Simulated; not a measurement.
# GaAs (P6_3mc): reference runs

Aim: a first look at GaAs with PBE, on the cell as given and on a disturbed one.

All numbers are computed with an electronic-structure code; they aren't measurements. Logs are shortened: lines on timing, memory, paths and dates and some standing lists are left out, and cuts for length are marked.

## 1. Starting point

Symmetry: P6_3mc, No. 186, hexagonal system. The conventional cell has a = 3.994 Å, b = 3.994 Å, c = 6.586 Å, α = 90.00°, β = 90.00°, γ = 120.00°. As (site symmetry 3m) has 4 Ga at 2.45 to 2.46 Å as nearest neighbours. Around Ga (site symmetry 3m) lie 4 As at 2.45 to 2.46 Å.

Measurements of this composition are mostly on another form, of space group No. 216.

## 2. Single point, PBE

Input file input.yaml:

```yaml
crystal:
  lattice:
    - [3.9935904432, 0.0, 0.0]
    - [-1.9967952216, 3.4585507761, 0.0]
    - [0.0, 0.0, 6.58610919]
  atoms:
    - { symbol: As, position: [0.6666666667, 0.3333333333, 0.8740159] }
    - { symbol: As, position: [0.3333333333, 0.6666666667, 0.3740159] }
    - { symbol: Ga, position: [0.6666666667, 0.3333333333, 0.4999841] }
    - { symbol: Ga, position: [0.3333333333, 0.6666666667, 0.9999841] }
kpoints:
  mp_grid: { grid: [8, 8, 4] }
scf:
  occupations: { method: fermi_dirac, width: 0.05 }
hamiltonian:
  xc: pbe
  pseudopotentials: { kind: all_electron, lapw: { basis_error: 0.001 } }
output:
  forces: true
  stress: true
  eigenvalues: true
  populations: true
```

Potentials or basis: all-electron LAPW, scalar-relativistic.

Run with:

```bash
$ dft run input.yaml --threads 2 --pin off --max-ram 6144MiB --backend cpu --events-out ev --progress --plain --runs-dir out
```

Standard output:

```text
Warning: RAYON_NUM_THREADS=2 ignored (pool sized by the plan → 2); use --threads N
As: projections on atomic orbitals take those of the free atom 1s2 2s2 2p6 3s2 3p6 3d10 4s2 4p3, of charge +0.00 (hamiltonian.pseudopotentials.projection_atoms)
Ga: projections on atomic orbitals take those of the free atom 1s2 2s2 2p6 3s2 3p6 3d10 4s2 4p1, of charge +0.00 (hamiltonian.pseudopotentials.projection_atoms)
LAPW: plane waves up to 9.095 Å⁻¹, error target 1.0e-3 eV per atom; small_component_spin mean_spin; Ga in spheres of 1.235 Å, 21 of its electrons in bands, Dirac shells []; As in spheres of 1.215 Å, 23 of its electrons in bands, Dirac shells [] (how accurate: hamiltonian.pseudopotentials.lapw.basis_error, Limitations)
Engine: dft, x86_64-unknown-linux-gnu
Pseudopotentials: kind: all_electron
Pseudopotential: As, LAPW, valence charge 23, lapw/all_electron/scalar/gaussian/As, Koelling and Harmon's equation, gaussian nucleus
Pseudopotential: Ga, LAPW, valence charge 21, lapw/all_electron/scalar/gaussian/Ga, Koelling and Harmon's equation, gaussian nucleus
Functional definition: PBE
  parameter kappa = 0.804
  parameter beta = 0.06672455060314922
  exchange = pbe_x(kappa = kappa, mu = beta*pi^2/3)
  correlation = pbe_c(beta = beta)
Crystal: 4 atoms, lattice volume = 90.968 Å³
Basis set: ecut = 315.13651032765165 eV, 1129 PW (Γ), exchange–correlation at level 2
Bands: 53, of which v1, the nominal top of the filled ones, is band 44 counted from 1 (43 counted from 0)
Symmetry: 12 space group operations
Space group: P63mc (ITA 186), of the structure as read, at distance tolerance 4.5e-5 Å
k-points: 30 of 256 (time reversal used)
Non-local potential: As, projectors of the file, none
Non-local potential: Ga, projectors of the file, none
Initial density: superposition of atomic densities (chi_scale 0.1, normalization cell, long waves kept (reshape's long-wave potential 0.00 eV rms))
Initial wavefunctions: plane waves of lowest kinetic energy (no species holds an atomic orbital)
Functional: x = pbe(κ = 0.804, μ = 0.2195149727645171), c = pbe(β = 0.06672455060314922)
iter 1 solved again at ethr=1.32e-3 eV; its pass at ethr=1.00e-1 eV (dr2=1.16e0 eV) is discarded
SCF iter   1: F=—  HF=-228849.192124 eV  |F-HF|=—  |Δ(HF+E_count)|=         —  Δρ=3.05e-2  dr2=1.16e0  ethr=1.32e-3  ⟨swp⟩=2.0  Hψ=9758  notcnv=0
preconditioner: auto → Resta (q_TF=auto, 2.713 Å⁻¹)  ε∞=3.3  [insulator: Δε(μ)=0.670 eV  Ē_g=15.487 eV  σ=0.050 eV  W_gap=1.00  n_scr=34 (ndim 8)  ℏωp=23.4 eV  f_vac=0.107  D(μ)=0.00/eV (n_scr^D=0)  ε∞_Penn≈3.3]
SCF iter   2: F=—  HF=-228848.934546 eV  |F-HF|=—  |Δ(HF+E_count)|=   2.58e-1  Δρ=1.71e-2  dr2=3.59e-1  ethr=1.32e-3  ⟨swp⟩=2.0  Hψ=4710  notcnv=0
SCF iter   3: F=—  HF=-228848.901057 eV  |F-HF|=—  |Δ(HF+E_count)|=   3.35e-2  Δρ=7.32e-3  dr2=7.56e-2  ethr=4.08e-4  ⟨swp⟩=2.0  Hψ=4706  notcnv=0
SCF iter   4: F=—  HF=-228848.868657 eV  |F-HF|=—  |Δ(HF+E_count)|=   3.24e-2  Δρ=2.70e-3  dr2=1.32e-2  ethr=8.59e-5  ⟨swp⟩=2.0  Hψ=4649  notcnv=0
iter 5 solved again at ethr=1.02e-6 eV; its pass at ethr=1.50e-5 eV (dr2=8.94e-4 eV) is discarded
SCF iter   5: F=—  HF=-228848.869843 eV  |F-HF|=—  |Δ(HF+E_count)|=         —  Δρ=7.56e-4  dr2=8.93e-4  ethr=1.02e-6  ⟨swp⟩=2.0  Hψ=7796  notcnv=0
the basis was enlarged: its passes take 268.6 KiB over the memory plan, 2 of 2 planned eigensolver slots
SCF iter   6: F=—  HF=-228848.871044 eV  |F-HF|=—  |Δ(HF+E_count)|=   1.20e-3  Δρ=1.96e-4  dr2=4.87e-5  ethr=1.02e-6  ⟨swp⟩=3.0  Hψ=4727  notcnv=0
SCF iter   7: F=—  HF=-228848.871112 eV  |F-HF|=—  |Δ(HF+E_count)|=   6.72e-5  Δρ=8.44e-5  dr2=8.30e-6  ethr=5.54e-8  ⟨swp⟩=3.0  Hψ=4657  notcnv=0
SCF iter   8: F=—  HF=-228848.871135 eV  |F-HF|=—  |Δ(HF+E_count)|=   2.32e-5  Δρ=2.97e-5  dr2=1.13e-6  ethr=9.44e-9  ⟨swp⟩=3.0  Hψ=4684  notcnv=0
SCF iter   9: F=-228848.871139 eV  HF=-228848.871139 eV  |F-HF|=2.51e-7  |Δ(HF+E_count)|=   4.43e-6  Δρ=8.02e-6  dr2=7.78e-8  ethr=1.28e-9  ⟨swp⟩=3.0  Hψ=4684  notcnv=0
SCF 1 converged in 9 iterations: F = -228848.871139 eV  dr2 = 7.78e-8
SCF converged after 9 iterations
Free energy (F): -228848.871139 eV
Harris-Foulkes:  -228848.871139 eV  (|F-HF|=2.51e-7)
Internal energy: -228848.871081 eV  (E = F + TS)
E sigma→0 (E₀):  -228848.871110 eV
Entropy (-TS):   -0.000059 eV (-0.015 meV/atom)
Fermi energy:    9.606710 eV
--- Per-component energies (eV) ---
  E_band       = -4249.598041
  E_kinetic    = 233678.671425
  E_xc         = -8684.830375
  E_electrostatic = -453842.712132  (all electrons and nuclei)
  E_smearing   = -0.000059  (= −TS)
  E_closure    = 0.000000  (closes the sum)
  E_atoms      = -228832.406945  (free atoms, spherical and without spin; not in F)
  Σ components = -228848.871139   (vs F -228848.871139, Δ=0.00e0)
  Basis errors (estimates in eV, not in F): energy 4.5e-4 per atom: plane waves 4.0e-4 (2.4e-4 summed), levels above the bands 4.0e-69, relativity 3.3e-8, radial functions 4.6e-5, core shells 6.8e-11; eigenvalues (radial functions only) 9.8e-7; not estimated: angular momenta, meshes, grids; target (lapw.basis_error) 1.0e-3; muffin-tin radii Ga 1.235 Å, As 1.215 Å
--- Forces (eV/Å), atoms counted from 1 ---
  atom   1  As     0.00000000    -0.00000000    -0.01397333
  atom   2  As     0.00000000     0.00000000    -0.01397333
  atom   3  Ga    -0.00000000    -0.00000000     0.01395896
  atom   4  Ga    -0.00000000     0.00000000     0.01395896
  max |Σ_I F_I| component: 2.87e-5 eV/Å
--- Stress (GPa, compression-positive) ---
        2.784836       0.000000       0.000000
       -0.000000       2.784836      -0.000000
        0.000000       0.000000       2.668441
  P = ⅓ Tr σ = 2.7460 GPa (27.460 kbar)
--- Band table (eV; the first three rows and the last of 30) ---
  k-point 0: bands = ["-175.4595", "-175.4595", "-134.3535", "-134.3535", "-118.8345", "-118.8345", "-118.8299", "-118.8299", "-118.8299", "-118.8299", "-85.0862", "-85.0862", "-85.0845", "-85.0845", "-85.0845", "-85.0845", "-25.8811", "-25.8810", "-25.8783", "-25.8783", "-25.8778", "-25.8778", "-25.8697", "-25.8697", "-25.8692", "-25.8692", "-5.5962", "-5.5178", "-5.5147", "-5.5147", "-5.5021", "-5.5021", "-5.4474", "-5.4474", "-5.4352", "-5.4352", "-3.4329", "-1.7065", "2.6508", "8.1062", "8.1062", "9.1674", "9.3504", "9.3504", "9.8249", "10.0631", "12.8430", "12.8430", "13.2076", "14.7442", "14.7442", "16.6318", "17.3950"]
  k-point 1: bands = ["-175.4595", "-175.4595", "-134.3535", "-134.3535", "-118.8345", "-118.8345", "-118.8299", "-118.8299", "-118.8299", "-118.8299", "-85.0862", "-85.0862", "-85.0845", "-85.0845", "-85.0845", "-85.0845", "-25.8811", "-25.8810", "-25.8782", "-25.8782", "-25.8779", "-25.8779", "-25.8697", "-25.8697", "-25.8692", "-25.8692", "-5.5857", "-5.5304", "-5.5132", "-5.5132", "-5.5043", "-5.5043", "-5.4453", "-5.4453", "-5.4367", "-5.4367", "-3.2543", "-2.0856", "3.3844", "7.2215", "8.2513", "8.2513", "9.1156", "9.1156", "10.2578", "11.1066", "13.0767", "13.0767", "13.3353", "14.3627", "14.3627", "17.0560", "17.2597"]
  k-point 2: bands = ["-175.4595", "-175.4595", "-134.3535", "-134.3535", "-118.8345", "-118.8345", "-118.8299", "-118.8299", "-118.8299", "-118.8299", "-85.0862", "-85.0862", "-85.0845", "-85.0845", "-85.0845", "-85.0845", "-25.8810", "-25.8810", "-25.8781", "-25.8781", "-25.8781", "-25.8781", "-25.8695", "-25.8695", "-25.8695", "-25.8695", "-5.5590", "-5.5590", "-5.5091", "-5.5091", "-5.5091", "-5.5091", "-5.4407", "-5.4407", "-5.4407", "-5.4407", "-2.7545", "-2.7545", "5.0906", "5.0906", "8.6419", "8.6419", "8.6419", "8.6419", "10.7901", "10.7901", "13.6567", "13.6567", "13.6567", "13.6567", "15.1337", "15.1337", "17.8882"]
  k-point 29: bands = ["-175.4595", "-175.4595", "-134.3535", "-134.3535", "-118.8345", "-118.8345", "-118.8299", "-118.8299", "-118.8299", "-118.8299", "-85.0862", "-85.0862", "-85.0845", "-85.0845", "-85.0845", "-85.0845", "-25.8804", "-25.8804", "-25.8780", "-25.8780", "-25.8777", "-25.8777", "-25.8693", "-25.8693", "-25.8689", "-25.8689", "-5.6099", "-5.6099", "-5.4875", "-5.4875", "-5.4859", "-5.4859", "-5.4466", "-5.4466", "-5.4408", "-5.4408", "-1.1536", "-1.1536", "2.6483", "2.6483", "5.6760", "5.6760", "7.5644", "7.5644", "11.3873", "11.3873", "14.1411", "14.1411", "14.8453", "14.8453", "17.1060", "17.1060", "18.1565"]
--- Löwdin populations: 4 sites ---
  site symbol       q [e]
     0     As     33.0150
     1     As     33.0150
     2     Ga     30.9451
     3     Ga     30.9451
  spilling = 0.000624 (of n_electrons = 128.000000)
```

Run time: 67 s. Hardware: 2 threads of Intel Xeon at 2.50GHz (Skylake/Cascade Lake), shared host; peak memory 0.55 GiB.

What came out:

| Property | Result |
| --- | --- |
| Free energy | -228848.8711 eV |
| Pressure | 2.7 GPa |
| Largest force | 0.014 eV/Å |
| Band gap on the k mesh | 0.47 eV, direct |

Forces in eV/Å, atoms in the order of the input:
```
As   0.000  0.000 -0.014
As   0.000  0.000 -0.014
Ga   0.000  0.000  0.014
Ga   0.000  0.000  0.014
```

## 3. Single point, PBE (atoms moved at random, drawn with an rms of 0.05 Å)

Input file input.yaml:

```yaml
crystal:
  lattice:
    - [3.9935904432, 0.0, 0.0]
    - [-1.9967952216, 3.4585507761, 0.0]
    - [0.0, 0.0, 6.58610919]
  atoms:
    - { symbol: As, position: [0.668636, 0.3438, 0.871422] }
    - { symbol: As, position: [0.318764, 0.663475, 0.373641] }
    - { symbol: Ga, position: [0.670612, 0.331108, 0.499517] }
    - { symbol: Ga, position: [0.336366, 0.664247, 1.006641] }
kpoints:
  mp_grid: { grid: [8, 8, 4] }
scf:
  occupations: { method: fermi_dirac, width: 0.05 }
hamiltonian:
  xc: pbe
  pseudopotentials: { kind: all_electron, lapw: { basis_error: 0.001 } }
output:
  forces: true
  stress: true
  eigenvalues: true
  populations: true
```

Potentials or basis: all-electron LAPW, scalar-relativistic.

Run with:

```bash
$ dft run input.yaml --threads 2 --pin off --max-ram 6144MiB --backend cpu --events-out ev --progress --plain --runs-dir out
```

Standard output:

```text
Warning: RAYON_NUM_THREADS=2 ignored (pool sized by the plan → 2); use --threads N
As: projections on atomic orbitals take those of the free atom 1s2 2s2 2p6 3s2 3p6 3d10 4s2 4p3, of charge +0.00 (hamiltonian.pseudopotentials.projection_atoms)
Ga: projections on atomic orbitals take those of the free atom 1s2 2s2 2p6 3s2 3p6 3d10 4s2 4p1, of charge +0.00 (hamiltonian.pseudopotentials.projection_atoms)
LAPW: plane waves up to 9.383 Å⁻¹, error target 1.0e-3 eV per atom; small_component_spin mean_spin; Ga in spheres of 1.204 Å, 21 of its electrons in bands, Dirac shells []; As in spheres of 1.186 Å, 23 of its electrons in bands, Dirac shells [] (how accurate: hamiltonian.pseudopotentials.lapw.basis_error, Limitations)
Engine: dft, x86_64-unknown-linux-gnu
Pseudopotentials: kind: all_electron
Pseudopotential: As, LAPW, valence charge 23, lapw/all_electron/scalar/gaussian/As, Koelling and Harmon's equation, gaussian nucleus
Pseudopotential: Ga, LAPW, valence charge 21, lapw/all_electron/scalar/gaussian/Ga, Koelling and Harmon's equation, gaussian nucleus
Functional definition: PBE
  parameter kappa = 0.804
  parameter beta = 0.06672455060314922
  exchange = pbe_x(kappa = kappa, mu = beta*pi^2/3)
  correlation = pbe_c(beta = beta)
Crystal: 4 atoms, lattice volume = 90.968 Å³
Basis set: ecut = 335.4555687579792 eV, 1285 PW (Γ), exchange–correlation at level 2
Bands: 53, of which v1, the nominal top of the filled ones, is band 44 counted from 1 (43 counted from 0)
Symmetry: 1 space group operations
Space group: P1 (ITA 1), of the structure as read, at distance tolerance 4.5e-5 Å
k-points: 132 of 256 (time reversal used)
Non-local potential: As, projectors of the file, none
[... 29 lines left out ...]
  E_electrostatic = -453842.801857  (all electrons and nuclei)
  E_smearing   = -0.000141  (= −TS)
  E_closure    = 0.000000  (closes the sum)
  E_atoms      = -228832.406945  (free atoms, spherical and without spin; not in F)
  Σ components = -228848.819343   (vs F -228848.819343, Δ=0.00e0)
  Basis errors (estimates in eV, not in F): energy 4.4e-4 per atom: plane waves 4.0e-4 (2.4e-4 summed), levels above the bands 9.4e-69, relativity 1.2e-8, radial functions 4.3e-5, core shells 8.6e-11; eigenvalues (radial functions only) 8.8e-7; not estimated: angular momenta, meshes, grids; target (lapw.basis_error) 1.0e-3; muffin-tin radii Ga 1.204 Å, As 1.186 Å
--- Forces (eV/Å), atoms counted from 1 ---
  atom   1  As     0.28406174    -0.37126660     0.30359747
  atom   2  As     0.67402249     0.08716010     0.19783475
  atom   3  Ga    -0.65875433    -0.06005752     0.04938538
  atom   4  Ga    -0.29932912     0.34416365    -0.55084535
  max |Σ_I F_I| component: 2.77e-5 eV/Å
--- Stress (GPa, compression-positive) ---
        3.072122       0.570503      -0.969049
        0.570503       1.890651       0.270016
       -0.969049       0.270016       3.627928
  P = ⅓ Tr σ = 2.8636 GPa (28.636 kbar)
--- Band table (eV; the first three rows and the last of 132) ---
  k-point 0: bands = ["-175.5276", "-175.3932", "-134.4163", "-134.3119", "-118.9042", "-118.9003", "-118.8944", "-118.7717", "-118.7640", "-118.7594", "-85.1539", "-85.1461", "-85.1437", "-85.0482", "-85.0438", "-85.0384", "-25.9550", "-25.9522", "-25.9419", "-25.9385", "-25.9366", "-25.8180", "-25.8145", "-25.8063", "-25.8012", "-25.7990", "-5.6368", "-5.5790", "-5.5680", "-5.5090", "-5.5071", "-5.5057", "-5.4628", "-5.4552", "-5.4007", "-5.3993", "-3.4369", "-1.6710", "2.5383", "8.0020", "8.1988", "9.0398", "9.3846", "9.4731", "9.8037", "10.1482", "12.7697", "12.8626", "13.2876", "14.6592", "14.9352", "16.6109", "17.2993"]
  k-point 1: bands = ["-175.5276", "-175.3932", "-134.4163", "-134.3119", "-118.9042", "-118.9003", "-118.8944", "-118.7717", "-118.7640", "-118.7594", "-85.1539", "-85.1461", "-85.1437", "-85.0482", "-85.0438", "-85.0384", "-25.9550", "-25.9522", "-25.9419", "-25.9385", "-25.9366", "-25.8180", "-25.8145", "-25.8062", "-25.8012", "-25.7990", "-5.6321", "-5.5790", "-5.5680", "-5.5157", "-5.5071", "-5.5062", "-5.4625", "-5.4549", "-5.4008", "-5.3993", "-3.2599", "-2.0594", "3.2834", "7.1379", "8.1407", "8.3386", "9.1306", "9.2428", "10.3180", "11.1337", "12.9753", "13.1099", "13.3761", "14.2963", "14.5376", "17.0352", "17.2336"]
  k-point 2: bands = ["-175.5276", "-175.3932", "-134.4163", "-134.3119", "-118.9042", "-118.9003", "-118.8944", "-118.7717", "-118.7640", "-118.7594", "-85.1539", "-85.1461", "-85.1437", "-85.0482", "-85.0438", "-85.0384", "-25.9550", "-25.9522", "-25.9419", "-25.9385", "-25.9366", "-25.8180", "-25.8145", "-25.8062", "-25.8012", "-25.7990", "-5.6268", "-5.5789", "-5.5680", "-5.5226", "-5.5073", "-5.5066", "-5.4621", "-5.4546", "-5.4008", "-5.3994", "-2.8434", "-2.6523", "4.9469", "5.0575", "8.3823", "8.6378", "8.7521", "8.9062", "10.7334", "10.9797", "13.3769", "13.5462", "13.8528", "13.8978", "15.0747", "15.1621", "17.8421"]
  k-point 131: bands = ["-175.5276", "-175.3932", "-134.4163", "-134.3119", "-118.9042", "-118.9003", "-118.8944", "-118.7717", "-118.7640", "-118.7594", "-85.1539", "-85.1461", "-85.1437", "-85.0482", "-85.0438", "-85.0384", "-25.9547", "-25.9518", "-25.9420", "-25.9384", "-25.9357", "-25.8170", "-25.8151", "-25.8061", "-25.8000", "-25.7992", "-5.6718", "-5.6033", "-5.5539", "-5.5242", "-5.5046", "-5.4984", "-5.4574", "-5.4355", "-5.4120", "-5.3920", "-1.4980", "-1.2366", "2.5679", "2.7689", "7.0146", "7.1175", "7.1534", "7.4642", "10.4855", "10.7378", "12.1284", "12.5192", "15.9957", "16.1940", "17.2860", "17.4632", "20.0739"]
--- Löwdin populations: 4 sites ---
  site symbol       q [e]
     0     As     33.0213
     1     As     33.0106
     2     Ga     30.9387
     3     Ga     30.9491
  spilling = 0.000628 (of n_electrons = 128.000000)
```

It took 5 min on 2 threads of Intel Xeon at 2.50GHz (Skylake/Cascade Lake), shared host; peak memory 1.2 GiB.

What came out:

- Free energy: -228848.8193 eV
- Pressure: 2.9 GPa
- Largest force: 0.715 eV/Å
- Band gap on the k mesh: 0.33 eV, direct

Forces in eV/Å, atoms in the order of the input:
```
As   0.284 -0.371  0.304
As   0.674  0.087  0.198
Ga  -0.659 -0.060  0.049
Ga  -0.299  0.344 -0.551
```

Stress tensor (GPa, compression positive):
```
 3.07  0.57 -0.97
 0.57  1.89  0.27
-0.97  0.27  3.63
```
